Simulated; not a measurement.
All numbers below come from DFT PBE, scalar-relativistic, plane waves, PAW. All cells share a 420 eV cutoff and Γ-centred k meshes spaced about 0.3 Å⁻¹ or finer (0.25 for metals, 2π included). No spin polarisation in the final relaxations.

All energies are static (0 K, no zero-point motion). All come from trial cells, and lower structures may exist.

Question: These unrelaxed guesses for ZrC are each relaxed within their symmetry. Order them by the energy at which they end, lowest first.
1.

```
Zr C
1.0
     3.47473    0.00000    0.00000
    -1.73737    3.00920    0.00000
     0.00000    0.00000    4.60311
Zr C
2 2
Cartesian
  0.0000 2.0061 1.1508
  1.7374 1.0031 3.4523
  0.0000 0.0000 0.0000
  0.0000 0.0000 2.3016
```

2.

```
Zr C
1.0
     2.90144    0.00000    0.00000
    -1.45072    2.51272    0.00000
     0.00000    0.00000    8.29388
Zr C
2 2
Cartesian
  1.4507 0.8376 5.2345
  0.0000 1.6751 3.0594
  1.4507 0.8376 1.5008
  0.0000 1.6751 6.7931
```

3.

```
Zr C
1.0
     4.64329    0.00000    0.00000
     0.00000    4.64329    0.00000
     0.00000    0.00000    4.64329
Zr C
4 4
Direct
  0.84200 0.84200 0.84200
  0.65800 0.15800 0.34200
  0.34200 0.65800 0.15800
  0.15800 0.34200 0.65800
  0.13500 0.13500 0.13500
  0.36500 0.86500 0.63500
  0.63500 0.36500 0.86500
  0.86500 0.63500 0.36500
```

Answer: 3 (ends in Fm-3m, rock salt type, 0 meV/atom), 1 (ends in P6_3/mmc, anti-nickel arsenide type, 168 meV/atom), 2 (ends in P6_3/mmc, 263 meV/atom).

Cells relaxed within their symmetry can be saddle points. The Fm-3m cell has the structure into which a cell as deposited in COD relaxes. Some candidate types were left out of the draw beforehand, so a known form may be missing.

Run times: 8 of the runs behind this (inputs of 2 to 8 atoms; 1 unconverged or failed) lasted 13 to 43 s of wall time each (median 19 s), on one thread of Arm Neoverse V1. Launch command: `dft run input.yaml --threads 1 --pin off --max-ram 2560MiB --backend cpu --events-out ev --progress --plain --runs-dir out`. The hosts were shared, so the times are rough. The program was a development build.
